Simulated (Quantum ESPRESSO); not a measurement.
# MoP (P-6m2) in Quantum ESPRESSO: further runs

The runs below take MoP through band structure, with PBE.

Everything below comes from runs of Quantum ESPRESSO 7.5. Logs are shortened: lines on timing, memory, paths and dates and some standing lists are left out, and cuts for length are marked.

### 1 The structure

Symmetry: P-6m2, No. 187, hexagonal system. Conventional cell: a = 3.223 Å, b = 3.223 Å, c = 3.191 Å, α = 90.00°, β = 90.00°, γ = 120.00°. Around Mo (site symmetry -6m2) lie 6 P at 2.45 Å. Around P (site symmetry -6m2) lie 6 Mo at 2.45 Å.

### 2 Band structure, PBE

Input file pw.in:

```
&CONTROL
  calculation = 'scf'
  prefix = 'pwscf'
  outdir = './tmp'
  pseudo_dir = './pseudo'
  tprnfor = .true.
  tstress = .true.
  disk_io = 'low'
/
&SYSTEM
  ibrav = 0
  celldm(1) = 8
  nat = 2
  ntyp = 2
  ecutwfc = 80
  nbnd = 16
  occupations = 'smearing'
  smearing = 'fd'
  degauss = 0.00367493
/
&ELECTRONS
  conv_thr = 4d-10
  electron_maxstep = 120
  mixing_beta = 0.5
/
ATOMIC_SPECIES
Mo    95.9500 Mo.upf
P     30.9738 P.upf
CELL_PARAMETERS alat
  0.7613234124586   0.0000000000000   0.0000000000000
 -0.3806617062293   0.6593254156857   0.0000000000000
  0.0000000000000   0.0000000000000   0.7537645079601
ATOMIC_POSITIONS crystal
Mo     0.0000000000    0.0000000000    0.0000000000
P      0.3333333333    0.6666666667    0.5000000000
K_POINTS automatic
10 10 8 0 0 0
```

Input file bands.in:

```
&CONTROL
  calculation = 'bands'
  prefix = 'pwscf'
  outdir = './tmp'
  pseudo_dir = './pseudo'
  disk_io = 'low'
  verbosity = 'high'
/
&SYSTEM
  ibrav = 0
  celldm(1) = 8
  nat = 2
  ntyp = 2
  ecutwfc = 80
  nbnd = 16
  occupations = 'smearing'
  smearing = 'fd'
  degauss = 0.00367493
/
&ELECTRONS
  conv_thr = 1d-08
  electron_maxstep = 120
  mixing_beta = 0.5
  diago_full_acc = .true.
  startingwfc = 'random'
/
ATOMIC_SPECIES
Mo    95.9500 Mo.upf
P     30.9738 P.upf
CELL_PARAMETERS alat
  0.7613234124586   0.0000000000000   0.0000000000000
 -0.3806617062293   0.6593254156857   0.0000000000000
  0.0000000000000   0.0000000000000   0.7537645079601
ATOMIC_POSITIONS crystal
Mo     0.0000000000    0.0000000000    0.0000000000
P      0.3333333333    0.6666666667    0.5000000000
K_POINTS crystal
60
 0.0000000000  0.0000000000  0.0000000000 1
 0.0833333333  0.0000000000  0.0000000000 1
 0.1666666667  0.0000000000  0.0000000000 1
 0.2500000000  0.0000000000  0.0000000000 1
 0.3333333333  0.0000000000  0.0000000000 1
 0.4166666667  0.0000000000  0.0000000000 1
 0.5000000000  0.0000000000  0.0000000000 1
 0.4444444444  0.1111111111  0.0000000000 1
 0.3888888889  0.2222222222  0.0000000000 1
 0.3333333333  0.3333333333  0.0000000000 1
 0.2916666667  0.2916666667  0.0000000000 1
 0.2500000000  0.2500000000  0.0000000000 1
 0.2083333333  0.2083333333  0.0000000000 1
 0.1666666667  0.1666666667  0.0000000000 1
 0.1250000000  0.1250000000  0.0000000000 1
 0.0833333333  0.0833333333  0.0000000000 1
 0.0416666667  0.0416666667  0.0000000000 1
 0.0000000000  0.0000000000  0.0000000000 1
 0.0000000000  0.0000000000  0.0833333333 1
 0.0000000000  0.0000000000  0.1666666667 1
 0.0000000000  0.0000000000  0.2500000000 1
 0.0000000000  0.0000000000  0.3333333333 1
 0.0000000000  0.0000000000  0.4166666667 1
 0.0000000000  0.0000000000  0.5000000000 1
 0.0714285714  0.0000000000  0.5000000000 1
 0.1428571429  0.0000000000  0.5000000000 1
 0.2142857143  0.0000000000  0.5000000000 1
 0.2857142857  0.0000000000  0.5000000000 1
 0.3571428571  0.0000000000  0.5000000000 1
 0.4285714286  0.0000000000  0.5000000000 1
 0.5000000000  0.0000000000  0.5000000000 1
 0.4583333333  0.0833333333  0.5000000000 1
 0.4166666667  0.1666666667  0.5000000000 1
 0.3750000000  0.2500000000  0.5000000000 1
 0.3333333333  0.3333333333  0.5000000000 1
 0.2962962963  0.2962962963  0.5000000000 1
 0.2592592593  0.2592592593  0.5000000000 1
 0.2222222222  0.2222222222  0.5000000000 1
 0.1851851852  0.1851851852  0.5000000000 1
 0.1481481481  0.1481481481  0.5000000000 1
 0.1111111111  0.1111111111  0.5000000000 1
 0.0740740741  0.0740740741  0.5000000000 1
 0.0370370370  0.0370370370  0.5000000000 1
 0.0000000000  0.0000000000  0.5000000000 1
 0.5000000000  0.0000000000  0.5000000000 1
 0.5000000000  0.0000000000  0.4285714286 1
 0.5000000000  0.0000000000  0.3571428571 1
 0.5000000000  0.0000000000  0.2857142857 1
 0.5000000000  0.0000000000  0.2142857143 1
 0.5000000000  0.0000000000  0.1428571429 1
 0.5000000000  0.0000000000  0.0714285714 1
 0.5000000000  0.0000000000  0.0000000000 1
 0.3333333333  0.3333333333  0.0000000000 1
 0.3333333333  0.3333333333  0.0714285714 1
 0.3333333333  0.3333333333  0.1428571429 1
 0.3333333333  0.3333333333  0.2142857143 1
 0.3333333333  0.3333333333  0.2857142857 1
 0.3333333333  0.3333333333  0.3571428571 1
 0.3333333333  0.3333333333  0.4285714286 1
 0.3333333333  0.3333333333  0.5000000000 1
```

Potentials or basis: unnamed-code NC SR PBE.

Launch:

```sh
OMP_NUM_THREADS=1 pw.x -in pw.in > pw.out
OMP_NUM_THREADS=1 pw.x -in bands.in > bands.out
```

pw.out:

```text
[... set-up lines left out ...]
     Self-consistent Calculation

     iteration #  1     ecut=    80.00 Ry     beta= 0.50
     Davidson diagonalization with overlap
     ethr =  1.00E-02,  avg # of iterations =  4.4

     total energy              =    -154.37030779 Ry
     estimated scf accuracy    <       0.26485612 Ry

     iteration #  2     ecut=    80.00 Ry     beta= 0.50
     Davidson diagonalization with overlap
     ethr =  1.39E-03,  avg # of iterations =  2.1

     total energy              =    -154.44040235 Ry
     estimated scf accuracy    <       0.14559074 Ry

     iteration #  3     ecut=    80.00 Ry     beta= 0.50
     Davidson diagonalization with overlap
     ethr =  7.66E-04,  avg # of iterations =  1.5

     total energy              =    -154.46833025 Ry
     estimated scf accuracy    <       0.00307295 Ry

     iteration #  4     ecut=    80.00 Ry     beta= 0.50
     Davidson diagonalization with overlap
     ethr =  1.62E-05,  avg # of iterations =  4.8

     total energy              =    -154.46878619 Ry
     estimated scf accuracy    <       0.00006885 Ry

     iteration #  5     ecut=    80.00 Ry     beta= 0.50
     Davidson diagonalization with overlap
     ethr =  3.62E-07,  avg # of iterations =  3.4

     total energy              =    -154.46880478 Ry
     estimated scf accuracy    <       0.00000635 Ry

     iteration #  6     ecut=    80.00 Ry     beta= 0.50
     Davidson diagonalization with overlap
     ethr =  3.34E-08,  avg # of iterations =  2.0

     total energy              =    -154.46880577 Ry
     estimated scf accuracy    <       0.00000049 Ry

     iteration #  7     ecut=    80.00 Ry     beta= 0.50
     Davidson diagonalization with overlap
     ethr =  2.60E-09,  avg # of iterations =  2.2

     total energy              =    -154.46880588 Ry
     estimated scf accuracy    <          4.8E-09 Ry

     iteration #  8     ecut=    80.00 Ry     beta= 0.50
     Davidson diagonalization with overlap
     ethr =  2.50E-11,  avg # of iterations =  3.8

     End of self-consistent calculation

          k = 0.0000 0.0000 0.0000 (  2375 PWs)   bands (ev):

   -43.7885 -17.9454 -17.7282 -17.7282   3.4678  13.2188  14.0977  14.0977
    16.6852  17.6717  17.6717  21.5215  21.5215  22.9384  26.3260  26.3260

          k = 0.0000 0.0000 0.1658 (  2333 PWs)   bands (ev):

   -43.7855 -17.9896 -17.7244 -17.7244   3.7193  12.8864  14.2142  14.2142
    16.6229  17.0975  17.0975  21.9023  21.9023  23.1483  26.1736  26.1736

          k = 0.0000 0.0000 0.3317 (  2351 PWs)   bands (ev):

   -43.7783 -18.0947 -17.7152 -17.7152   4.4163  11.7605  14.5029  14.5029
    16.1875  16.1875  17.0826  21.6548  21.6548  23.6931  27.1655  27.1655

          k = 0.0000 0.0000 0.4975 (  2327 PWs)   bands (ev):

   -43.7711 -18.1979 -17.7060 -17.7060   5.3519  10.3232  14.7017  14.7017
    15.7240  15.7240  18.1114  20.7657  20.7657  24.4787  27.5382  29.4219

          k = 0.0000 0.0000-0.6633 (  2334 PWs)   bands (ev):

   -43.7681 -18.2401 -17.7021 -17.7021   5.9091   9.5651  14.6758  14.6758
    15.7256  15.7256  18.7277  20.3273  20.3273  25.2825  26.0421  30.4924

          k = 0.0000 0.1517 0.0000 (  2353 PWs)   bands (ev):

   -43.7854 -17.9410 -17.7617 -17.7358   3.6507  13.1019  13.9593  14.2553
    15.8336  17.5978  18.6634  20.7865  21.1735  23.5629  25.8499  26.9306

          k = 0.0000 0.1517 0.1658 (  2345 PWs)   bands (ev):

   -43.7824 -17.9847 -17.7575 -17.7320   3.8921  12.9119  13.8995  14.3468
    15.6714  17.0254  18.1829  21.3158  21.6727  23.8089  25.7661  26.6671

          k = 0.0000 0.1517 0.3317 (  2345 PWs)   bands (ev):

   -43.7753 -18.0888 -17.7475 -17.7227   4.5563  11.8517  14.0852  14.5309
    15.6584  16.1902  17.7624  21.3394  21.7825  24.4560  26.3192  27.2925

          k = 0.0000 0.1517 0.4975 (  2335 PWs)   bands (ev):

   -43.7681 -18.1910 -17.7375 -17.7133   5.4312  10.4701  14.3777  14.5305
    15.5510  15.8917  18.2992  20.5308  21.1149  25.1829  27.6775  28.3729
[... 51 lines left out ...]
          k = 0.0000 0.4550-0.6633 (  2340 PWs)   bands (ev):

   -43.7474 -18.1895 -17.9134 -17.7522   6.1265  10.8731  13.0262  13.4288
    15.2520  17.4336  19.1728  20.0560  22.8726  25.3949  25.4370  28.0400

          k = 0.0000 0.6067 0.0000 (  2345 PWs)   bands (ev):

   -43.7589 -18.0385 -17.9033 -17.8000   5.7157  10.5591  13.6168  13.8238
    15.8725  17.0340  19.3066  19.3430  21.8325  23.8512  26.2802  28.9038

          k = 0.0000 0.6067 0.1658 (  2349 PWs)   bands (ev):

   -43.7561 -18.0320 -17.9430 -17.7958   5.8110  10.6256  13.0621  14.5168
    15.0484  17.6023  19.3139  19.8404  21.1047  24.8458  25.6581  28.7601

          k = 0.0000 0.6067 0.3317 (  2339 PWs)   bands (ev):

   -43.7492 -18.0391 -18.0146 -17.7856   6.0190  10.7675  12.7332  14.0174
    15.2670  18.0524  18.7916  21.0305  21.2044  23.9537  26.2313  28.9934

          k = 0.0000 0.6067 0.4975 (  2341 PWs)   bands (ev):

   -43.7424 -18.1318 -17.9991 -17.7754   6.1876  10.9952  12.5396  13.3261
    15.7504  18.2927  18.7205  21.1535  22.7800  23.0376  25.3068  27.4644

          k = 0.0000 0.6067-0.6633 (  2342 PWs)   bands (ev):

   -43.7395 -18.1701 -17.9924 -17.7711   6.2432  11.1906  12.3637  13.0861
    15.8634  18.3775  19.2597  20.5829  23.3854  23.7427  24.1887  26.3929

          k = 0.0000-0.7584 0.0000 (  2344 PWs)   bands (ev):

   -43.7558 -18.0704 -17.8988 -17.8076   6.1005  10.1491  13.4591  13.6667
    16.1208  16.9735  19.1180  19.7613  22.0340  23.5032  25.7571  29.1191

          k = 0.0000-0.7584 0.1658 (  2344 PWs)   bands (ev):

   -43.7529 -18.0634 -17.9381 -17.8033   6.1589  10.2185  12.9416  14.4677
    15.0489  17.9962  19.4504  19.4879  21.3553  24.1307  25.9407  28.5915

          k = 0.0000-0.7584 0.3317 (  2340 PWs)   bands (ev):

   -43.7461 -18.0466 -18.0319 -17.7930   6.2591  10.4334  12.6939  13.9325
    15.4253  18.5900  18.8084  20.8018  20.9941  23.8557  26.0111  28.6763

          k = 0.0000-0.7584 0.4975 (  2342 PWs)   bands (ev):

   -43.7393 -18.1247 -18.0294 -17.7827   6.2971  10.8638  12.4429  13.2132
    16.1402  18.7571  18.7785  20.9694  22.6432  23.0485  24.4214  27.2429

          k = 0.0000-0.7584-0.6633 (  2332 PWs)   bands (ev):

   -43.7365 -18.1626 -18.0223 -17.7784   6.2947  11.2637  12.1096  12.9662
    16.3593  18.8352  19.2396  20.9425  22.4648  23.5784  24.0647  25.6906

          k = 0.1314 0.2275 0.0000 (  2337 PWs)   bands (ev):

   -43.7798 -17.9330 -17.8195 -17.7520   4.0020  12.6653  13.9979  14.5210
    15.0950  17.4320  19.6947  19.9044  20.5897  24.5888  25.6957  27.8159

          k = 0.1314 0.2275 0.1658 (  2348 PWs)   bands (ev):

   -43.7768 -17.9760 -17.8147 -17.7481   4.2228  12.7334  13.6135  14.4266
    15.1633  16.8739  19.1049  20.5964  21.2426  24.7598  25.7265  27.2830

          k = 0.1314 0.2275 0.3317 (  2349 PWs)   bands (ev):

   -43.7697 -18.0781 -17.8033 -17.7385   4.8209  11.9841  13.4532  14.3991
    15.3898  16.2421  18.4484  20.9610  21.9154  25.4693  25.7414  27.2416

          k = 0.1314 0.2275 0.4975 (  2344 PWs)   bands (ev):

   -43.7626 -18.1784 -17.7920 -17.7290   5.5781  10.7308  13.8092  14.2419
    15.3367  16.2635  18.5738  20.2944  21.7196  26.1296  27.1629  27.6529

          k = 0.1314 0.2275-0.6633 (  2360 PWs)   bands (ev):

   -43.7596 -18.2195 -17.7873 -17.7250   5.9866  10.1399  13.8678  14.2464
    15.2654  16.3612  18.9429  19.8556  21.4500  26.5351  26.9508  28.7771

          k = 0.1314 0.3792 0.0000 (  2338 PWs)   bands (ev):

   -43.7706 -17.9200 -17.9099 -17.7802   4.6442  11.8559  14.0803  14.3497
    14.9982  17.1521  19.0273  19.9666  20.9386  24.9918  26.5484  28.4547

          k = 0.1314 0.3792 0.1658 (  2346 PWs)   bands (ev):

   -43.7677 -17.9620 -17.9038 -17.7760   4.8233  12.0006  13.4530  14.2362
    15.2045  16.7983  19.5106  20.2427  20.8700  25.1482  26.7218  27.6904

          k = 0.1314 0.3792 0.3317 (  2346 PWs)   bands (ev):

   -43.7607 -18.0609 -17.8906 -17.7660   5.2899  11.9500  12.7279  14.0875
    15.2114  16.7616  19.0335  20.6917  21.8443  24.7858  27.1734  27.5251

          k = 0.1314 0.3792 0.4975 (  2346 PWs)   bands (ev):
[... 129 lines left out ...]
          k = 0.2627 0.7584-0.6633 (  2316 PWs)   bands (ev):

   -43.7341 -18.1567 -17.9854 -17.8473   6.4602  10.9187  11.5601  13.9230
    16.0352  19.0848  20.2550  20.7030  21.9783  23.0665  23.8953  26.1344

          k = 0.3941 0.6825 0.0000 (  2335 PWs)   bands (ev):

   -43.7523 -18.0001 -17.9249 -17.8938   6.4550  10.7768  12.3464  13.6381
    15.9585  17.0657  17.9162  18.6750  24.0168  25.8623  28.2681  28.7555

          k = 0.3941 0.6825 0.1658 (  2329 PWs)   bands (ev):

   -43.7495 -17.9937 -17.9327 -17.9197   6.4726  11.0672  12.0883  13.2499
    15.7303  17.7309  18.4319  18.9417  23.3631  26.5485  26.8018  28.5569

          k = 0.3941 0.6825 0.3317 (  2338 PWs)   bands (ev):

   -43.7427 -18.0255 -17.9780 -17.9070   6.5062  11.1990  12.2151  12.5737
    15.7437  18.5714  19.2795  19.9193  22.4116  24.6054  26.2379  28.4551

          k = 0.3941 0.6825 0.4975 (  2330 PWs)   bands (ev):

   -43.7359 -18.1169 -17.9624 -17.8943   6.5267  10.7905  11.8700  13.4734
    15.9273  18.9215  20.2669  20.7877  21.9933  22.8002  24.4692  27.7345

          k = 0.3941 0.6825-0.6633 (  2320 PWs)   bands (ev):

   -43.7331 -18.1544 -17.9559 -17.8890   6.5310  10.6242  11.6683  14.1154
    16.0027  19.0048  20.6512  20.9407  21.8916  22.9686  23.0080  27.3527

     the Fermi energy is    17.3861 ev

!    total energy              =    -154.46880589 Ry
     estimated scf accuracy    <          3.5E-10 Ry
     smearing contrib. (-TS)   =      -0.00031020 Ry
     internal energy E=F+TS    =    -154.46849568 Ry

     The total energy is F=E-TS. E is the sum of the following terms:
     one-electron contribution =     -27.95950945 Ry
     hartree contribution      =      24.85300788 Ry
     xc contribution           =     -24.94434253 Ry
     ewald contribution        =    -126.41765158 Ry

     convergence has been achieved in   8 iterations

     Forces acting on atoms (cartesian axes, Ry/au):

     atom    1 type  1   force =     0.00000000    0.00000000    0.00000000
     atom    2 type  2   force =     0.00000000    0.00000000    0.00000000

     Total force =     0.000000     Total SCF correction =     0.000000

     Computing stress (Cartesian axis) and pressure

          total   stress  (Ry/bohr**3)                   (kbar)     P=       25.99
   0.00019059   0.00000000   0.00000000           28.04        0.00        0.00
   0.00000000   0.00019059  -0.00000000            0.00       28.04       -0.00
   0.00000000   0.00000000   0.00014895            0.00        0.00       21.91

=------------------------------------------------------------------------------=
   JOB DONE.
=------------------------------------------------------------------------------=
```

Run time: 65 s. Hardware: 1 thread of Arm Neoverse V1, shared host; peak memory 0.09 GiB.

What came out:

```
Free energy            : -2101.6552 eV
Pressure               : 2.6 GPa
Band gap on the k mesh : none (metal or under the smearing width)
```

Levels at the corners of the path, in eV from the Fermi level:
```csv
point,band 5,band 6,band 7,band 8,band 9,band 10,band 11,band 12,band 13,band 14
Γ,-13.92,-4.17,-3.29,-3.29,-0.70,0.29,0.29,4.14,4.14,5.55
M,-11.29,-7.24,-3.93,-3.72,-1.27,-0.41,1.73,2.38,4.65,6.12
K,-10.85,-6.55,-5.24,-3.74,-1.50,-0.06,0.69,0.81,6.83,8.81
Γ,-13.92,-4.17,-3.29,-3.29,-0.70,0.29,0.29,4.14,4.14,5.55
A,-11.48,-7.82,-2.71,-2.71,-1.66,-1.66,1.34,2.94,2.94,7.90
L,-11.09,-6.12,-5.28,-4.42,-1.03,1.45,1.85,3.56,5.08,6.19
H,-10.82,-6.87,-5.68,-3.23,-1.30,1.56,3.30,4.23,4.29,4.98
A,-11.48,-7.82,-2.71,-2.71,-1.66,-1.66,1.34,2.94,2.94,7.90
L,-11.09,-6.12,-5.28,-4.42,-1.03,1.45,1.85,3.56,5.08,6.19
M,-11.29,-7.24,-3.93,-3.72,-1.27,-0.41,1.73,2.38,4.65,6.12
K,-10.85,-6.55,-5.24,-3.74,-1.50,-0.06,0.69,0.81,6.83,8.81
H,-10.82,-6.87,-5.68,-3.23,-1.30,1.56,3.30,4.23,4.29,4.98
```

### 3 Band structure, PBE

Edit pw.in of step 2 so:

```diff
@@ -14,3 +14,4 @@
   ntyp = 2
-  ecutwfc = 80
+  ecutwfc = 45
+  ecutrho = 360
   nbnd = 16
@@ -26,4 +27,4 @@
 ATOMIC_SPECIES
-Mo    95.9500 Mo.upf
-P     30.9738 P.upf
+Mo    95.9500 mo_pbe_v1.uspp.F.UPF
+P     30.9738 p_pbe_v1.5.uspp.F.UPF
 CELL_PARAMETERS alat
```

Edit bands.in of step 2 so:

```diff
@@ -13,3 +13,4 @@
   ntyp = 2
-  ecutwfc = 80
+  ecutwfc = 45
+  ecutrho = 360
   nbnd = 16
@@ -27,4 +28,4 @@
 ATOMIC_SPECIES
-Mo    95.9500 Mo.upf
-P     30.9738 P.upf
+Mo    95.9500 mo_pbe_v1.uspp.F.UPF
+P     30.9738 p_pbe_v1.5.uspp.F.UPF
 CELL_PARAMETERS alat
```

Potentials or basis: GBRV 1.5 PBE.

Launch:

```sh
OMP_NUM_THREADS=1 pw.x -in pw.in > pw.out
OMP_NUM_THREADS=1 pw.x -in bands.in > bands.out
```

Wall time 40 s (1 thread of Arm Neoverse V1, shared host); peak memory 0.12 GiB.

It converged, with:

| Property | Result |
| --- | --- |
| Free energy | -2108.3050 eV |
| Pressure | 2.1 GPa |
| Band gap on the k mesh | none (metal or under the smearing width) |

Stress tensor (GPa, compression positive):
```
2.32 0.00 0.00
0.00 2.32 0.00
0.00 0.00 1.63
```

Levels at the corners of the path, in eV from the Fermi level:
```tsv
point	band 7	band 8	band 9	band 10	band 11	band 12
Γ	-3.29	-3.29	-0.70	0.28	0.28	4.14
M	-3.93	-3.72	-1.27	-0.41	1.73	2.38
K	-5.24	-3.74	-1.50	-0.06	0.69	0.81
Γ	-3.29	-3.29	-0.70	0.28	0.28	4.14
A	-2.71	-2.71	-1.66	-1.66	1.34	2.94
L	-5.28	-4.42	-1.03	1.45	1.85	3.56
H	-5.69	-3.24	-1.30	1.56	3.30	4.23
A	-2.71	-2.71	-1.66	-1.66	1.34	2.94
L	-5.28	-4.42	-1.03	1.45	1.85	3.56
M	-3.93	-3.72	-1.27	-0.41	1.73	2.38
K	-5.24	-3.74	-1.50	-0.06	0.69	0.81
H	-5.69	-3.24	-1.30	1.56	3.30	4.23
```

### 4 Band structure, PBE

Edit pw.in of step 3 so:

```diff
@@ -15,3 +15,3 @@
   ecutwfc = 45
-  ecutrho = 360
+  ecutrho = 270
   nbnd = 16
@@ -27,4 +27,4 @@
 ATOMIC_SPECIES
-Mo    95.9500 mo_pbe_v1.uspp.F.UPF
-P     30.9738 p_pbe_v1.5.uspp.F.UPF
+Mo    95.9500 Mo.GGA_PBE-JTH.UPF
+P     30.9738 P.GGA_PBE-JTH.UPF
 CELL_PARAMETERS alat
```

Edit bands.in of step 3 so:

```diff
@@ -14,3 +14,3 @@
   ecutwfc = 45
-  ecutrho = 360
+  ecutrho = 270
   nbnd = 16
@@ -28,4 +28,4 @@
 ATOMIC_SPECIES
-Mo    95.9500 mo_pbe_v1.uspp.F.UPF
-P     30.9738 p_pbe_v1.5.uspp.F.UPF
+Mo    95.9500 Mo.GGA_PBE-JTH.UPF
+P     30.9738 P.GGA_PBE-JTH.UPF
 CELL_PARAMETERS alat
```

Potentials or basis: JTH 2.0 PBE.

Launch:

```sh
OMP_NUM_THREADS=1 pw.x -in pw.in > pw.out
OMP_NUM_THREADS=1 pw.x -in bands.in > bands.out
```

Wall time 28 s (1 thread of Arm Neoverse V1, shared host); peak memory 0.1 GiB.

Results (log left out):

```yaml
Free_energy: -5708.2775 eV
Pressure: 2.8 GPa
Band_gap_on_the_k_mesh: none (metal or under the smearing width)
```

Stress tensor (GPa, compression positive):
```
3.00 0.00 0.00
0.00 3.00 0.00
0.00 0.00 2.44
```

Levels at the corners of the path, in eV from the Fermi level:
```
point  band 6  band 7  band 8  band 9  band 10  band 11  band 12  band 13
    Γ   -4.16   -3.29   -3.29   -0.71     0.29     0.29     4.14     4.14
    M   -7.24   -3.93   -3.72   -1.27    -0.41     1.74     2.38     4.66
    K   -6.55   -5.24   -3.74   -1.51    -0.06     0.69     0.81     6.85
    Γ   -4.16   -3.29   -3.29   -0.71     0.29     0.29     4.14     4.14
    A   -7.83   -2.71   -2.71   -1.66    -1.66     1.34     2.95     2.95
    L   -6.12   -5.29   -4.42   -1.03     1.45     1.86     3.57     5.07
    H   -6.87   -5.69   -3.25   -1.30     1.56     3.31     4.24     4.28
    A   -7.83   -2.71   -2.71   -1.66    -1.66     1.34     2.95     2.95
    L   -6.12   -5.29   -4.42   -1.03     1.45     1.86     3.57     5.07
    M   -7.24   -3.93   -3.72   -1.27    -0.41     1.74     2.38     4.66
    K   -6.55   -5.24   -3.74   -1.51    -0.06     0.69     0.81     6.85
    H   -6.87   -5.69   -3.25   -1.30     1.56     3.31     4.24     4.28
```

Caveat: the cutoff is low for these files, which shifts pressure and relaxed volume.

[end of part 1 of 2]
